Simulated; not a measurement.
**Nb₃Al at several levels of theory**

One geometry, relaxed with PBE, and single points on it; plane waves with PAW potentials, scalar-relativistic unless the row names spin-orbit coupling. No spin polarisation. Meshes are on the primitive cell of 8 atoms. Gaps are the least over mesh and band path; pressure is positive in compression. Smearing is Gaussian, 0.10 eV.

```
CELL_PARAMETERS angstrom
5.19655 0.00000 0.00000
0.00000 5.19655 0.00000
0.00000 0.00000 5.19655
ATOMIC_POSITIONS crystal
Al 0.00000 0.00000 0.00000
Al 0.50000 0.50000 0.50000
Nb 0.25000 0.00000 0.50000
Nb 0.75000 0.00000 0.50000
Nb 0.00000 0.50000 0.25000
Nb 0.00000 0.50000 0.75000
Nb 0.50000 0.75000 0.00000
Nb 0.50000 0.25000 0.00000
```

```
                       level cutoff (eV) k mesh gap (eV) pressure (GPa) rough cost with bands (core-min)
                         PBE          420   8×8×8         0             0.0                               1.1
                      r2SCAN          500   8×8×8         0            -1.3                               1.7
PBE with spin-orbit coupling          420   8×8×8         0             0.0                               2.5
                      PBEsol          420   8×8×8         0            -5.0                               1.2
```

Hardware for the timed runs behind this: 2 threads of Intel Xeon 6975P-C (Granite Rapids). The hosts were shared with other jobs. The program was a development build.
